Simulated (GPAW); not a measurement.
Something may be wrong with this GPAW 26.7.0 calculation of ZnNi.

The input run.py:

```python
from ase.dft.bandgap import bandgap
from ase.io import read, write
from ase.units import GPa
from gpaw import GPAW, PW, setup_paths

setup_paths.insert(0, '.')

atoms = read('POSCAR')
atoms.set_initial_magnetic_moments([0.0, 1.0])

calc = GPAW(mode=PW(600),
            xc='AM05',
            kpts={'size': (5, 5, 5), 'gamma': True},
            occupations={'name': 'fermi-dirac', 'width': 0.05},
            setups={'Ni': ':d,5.3'},
            nbands=25,
            convergence={'density': 1e-05, 'forces': 0.0001},
            maxiter=60,
            ecut=2,
            txt='gpaw.txt')
atoms.calc = calc
energy = atoms.get_potential_energy()
forces = atoms.get_forces()
stress = atoms.get_stress()
calc.write('gs.gpw')
write('result.traj', atoms)
print(f'Energy: {energy:.6f} eV')
print('Forces (eV/A):')
print(forces.round(4))
print('Stress (GPa):', (stress / GPa).round(3))
print('Moments:', calc.get_magnetic_moments().round(3))
print('Fermi level:', round(calc.get_fermi_level(), 4), 'eV')
print(f'Gap: {bandgap(calc)[0]:.4f} eV, direct: {bandgap(calc, direct=True)[0]:.4f} eV')
```

POSCAR

```
ZnNi
1.0
    2.9083000000      0.0000000000      0.0000000000
    0.0000000000      2.9083000000      0.0000000000
    0.0000000000      0.0000000000      2.9083000000
Zn Ni
1 1
Direct
    0.5000000000      0.5000000000      0.5000000000
    0.0000000000      0.0000000000      0.0000000000
```

Potentials or basis: PAW data sets generated in the run's folder for this functional, pw.

The run is started by

```sh
$ gpaw-setup -f AM05 Ni Zn
$ OMP_NUM_THREADS=1 python run.py
```

gpaw.txt:

```text
Traceback (most recent call last):
  File "run.py", line 11, in <module>
  File "__init__.py", line 240, in GPAW
TypeError: GPAW() got an unexpected keyword argument 'ecut'
```

Task: What happened, and what is wrong with the input?

Result: The program refused the input. The input holds a flaw that was put in on purpose: keyword that the code doesn't know (ecut = 2).

The AM05+U single point behind this (2 atoms in its input) lasted 5.8 s of wall time on one thread of Intel Xeon Platinum 8259CL (Skylake/Cascade Lake). The host was shared with other jobs.
